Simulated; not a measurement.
## Cs2SnAu2S4, one structure, two calculations

Cell: an entry of the Crystallography Open Database (COD), ions relaxed with PBE at fixed cell.

Space group Fddd:1 (No. 70); a = 6.1430, b = 14.2960, c = 24.5780 Å.

```csv
site,Wyckoff,site symmetry,x,y,z
Cs,16g,..2,0.2500,0.2500,0.4322
Sn,8a,222,0.0000,0.0000,0.0000
S,32h,1,0.2099,0.6033,0.4402
Au,16g,..2,0.7500,0.7500,0.8146
```

One atom of each set is listed; the run and its k-mesh use a cell of 18 atoms with edges of 14.22, 12.67, 7.78 Å.

First run. Method: Kohn–Sham DFT, PBE, plane waves and PAW, scalar-relativistic, 420 eV cutoff, Γ-centred 5×5×5 k-points, Fermi–Dirac smearing 0.02 eV.

```
site  V_zz (10²¹ V/m²)     η
  Cs             -2.67  0.67
  Sn              6.00  0.30
   S            -14.13  0.55
  Au             -42.3  0.42
```

Second run. The same atoms and settings, except that the functional is r2SCAN and the cutoff is 500 eV.

**Question.** What does the second run give?

**Answer.** 

```json
{"site": "Cs", "V_zz": "-2.78", "η": "0.48", "change of V_zz": "-0.11"}
{"site": "Sn", "V_zz": "5.95", "η": "0.32", "change of V_zz": "-0.05"}
{"site": "S", "V_zz": "-13.89", "η": "0.59", "change of V_zz": "+0.24"}
{"site": "Au", "V_zz": "-51.2", "η": "0.35", "change of V_zz": "-8.88"}
```

The largest change of V_zz is on Au, from -42.3 to -51.2. In per cent, |V_zz| changes by +4 on Cs, -1 on Sn, -2 on S, +21 on Au (all sites that start above 0.5). Where |V_zz| stays above 0.1, η moves most on Cs, from 0.67 to 0.48. Isomer shifts (Sn against SnO₂, from the density at the nucleus and a line fitted to measured compounds for each functional; the lines scatter by about 0.1 mm/s, so smaller changes between functionals mean little): Sn 1.44 → 1.45 mm/s.

Spin–orbit coupling is left out, which by the program's warning shifts gradients at and beside heavy atoms such as Au by some per cent, and by up to a factor of two.
For the second run: With these PAW files V_zz is typically within 2 to 3 % of all-electron values, but misses above 10 % occur on Au, Sn.

Time and hardware: of two timed runs behind this (inputs of 18 atoms), the shorter took 3.6 min of wall time and the longer 4.6 min, on one thread of Intel Xeon Platinum 8488C (Sapphire Rapids). Launch command: `dft run input.yaml --threads 1 --pin off --max-ram 3072MiB --backend cpu --events-out ev --progress --plain --runs-dir out`. The hosts were shared, so the times are rough. The program was a development build.
